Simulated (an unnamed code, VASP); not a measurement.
**One calculation of Ag2O, two programs**

Contents of INCAR:

```
SYSTEM = Ag2O
  PREC = Accurate
  ENCUT = 600
  EDIFF = 1E-7
  ISMEAR = -1
  SIGMA = 0.05
  LREAL = .FALSE.
  LASPH = .TRUE.
  NELM = 60
  ALGO = Normal
  ISIF = 3
  LWAVE = .FALSE.
  LCHARG = .FALSE.
  IBRION = 2
  NSW = 60
  EDIFFG = -0.01
```

File KPOINTS:

```
regular mesh
0
G
  5 5 5
  0 0 0
```

The input POSCAR:

```
Ag2O
1.0
    4.7180000000      0.0000000000      0.0000000000
    0.0000000000      4.7180000000      0.0000000000
    0.0000000000      0.0000000000      4.7180000000
Ag O
4 2
Direct
    0.7500000000      0.2500000000      0.7500000000
    0.7500000000      0.7500000000      0.2500000000
    0.2500000000      0.7500000000      0.7500000000
    0.2500000000      0.2500000000      0.2500000000
    0.5000000000      0.5000000000      0.5000000000
    0.0000000000      0.0000000000      0.0000000000
```

input.yaml

```yaml
crystal:
  lattice:
    - [4.718, 0.0, 0.0]
    - [0.0, 4.718, 0.0]
    - [0.0, 0.0, 4.718]
  atoms:
    - { symbol: Ag, position: [0.75, 0.25, 0.75] }
    - { symbol: Ag, position: [0.75, 0.75, 0.25] }
    - { symbol: Ag, position: [0.25, 0.75, 0.75] }
    - { symbol: Ag, position: [0.25, 0.25, 0.25] }
    - { symbol: O, position: [0.5, 0.5, 0.5] }
    - { symbol: O, position: [0.0, 0.0, 0.0] }
hamiltonian:
  xc: lda
  pseudopotentials: { kind: paw }
kpoints:
  mp_grid: { grid: [5, 5, 5] }
scf:
  occupations: { method: fermi_dirac, width: 0.05 }
output:
  forces: true
  stress: true
  eigenvalues: true
  write_density: true
  write_potential: true
  elf: true
  volumetric_format: npy
relax:
  f_tol: 0.01
  max_steps: 40
  cell: { stress_tol: 0.05 }
```

Alike in both runs: task relaxation of cell and atoms; functional LDA; k mesh 5 × 5 × 5; occupations fermi-dirac, width 0.05 eV; no spin polarisation.

```csv
,VASP,unnamed code
version,VASP 6.6.1,unnamed code
potentials or method,"VASP PAW LDA potentials, release 64 (Ag, O)",unnamed-code PAW
plane-wave cutoff (eV),600,420
valence electrons in the cell,56,88
```

|  | VASP | unnamed code | unnamed code less VASP |
| --- | --- | --- | --- |
| gap on the k mesh at the Fermi level, each at its own relaxed structure (eV) | 0.11 | 0.11 | -0.009 |
| relaxed volume (Å³/atom) | 16.63 | 16.62 | -0.006 |
| relaxed cell length with the largest relative difference (Å) | 4.638 | 4.637 | -0.0006 |
| energy change over the relaxation (meV/atom) | -13 | -14 | -0.2 |

The two sets of potentials don't hold the same shells in valence.

Caveats: an odd mesh through Γ misses points on the zone boundary, where band edges often lie (VASP); odd divisions of the mesh miss points on the zone boundary, where band edges often lie, so the gap on the mesh can be too wide (unnamed code); the plane-wave basis is chosen anew once the cell has moved, so the energies of steps on either side of that aren't comparable (unnamed code); the pressure holds a Pulay correction of +0.3 GPa for the finite cutoff (unnamed code); the PAW data sets come from PBE, with cores solved anew for the run's functional, which leaves a small shift of forces and pressure (unnamed code). LDA usually gives volumes a few per cent too small.

How long it took:

|  | VASP | unnamed code |
| --- | --- | --- |
| wall time | not given | 11 s |
| run on | 1 core | 2 threads |
| processor | Intel Xeon Platinum 8488C (Sapphire Rapids) | Intel Xeon Platinum 8488C (Sapphire Rapids) |
| launch command | `mpirun -np 1 vasp_std > vasp.out` | `dft run input.yaml --threads 2 --pin off --max-ram 5632MiB --backend cpu --events-out ev --progress --plain --runs-dir out` |

Each time is that of a single run on a host shared with other jobs, which can slow it. The unnamed code's time covers its whole relaxation, of 7 steps. The unnamed code was a development build. These times show the scale of the cost.
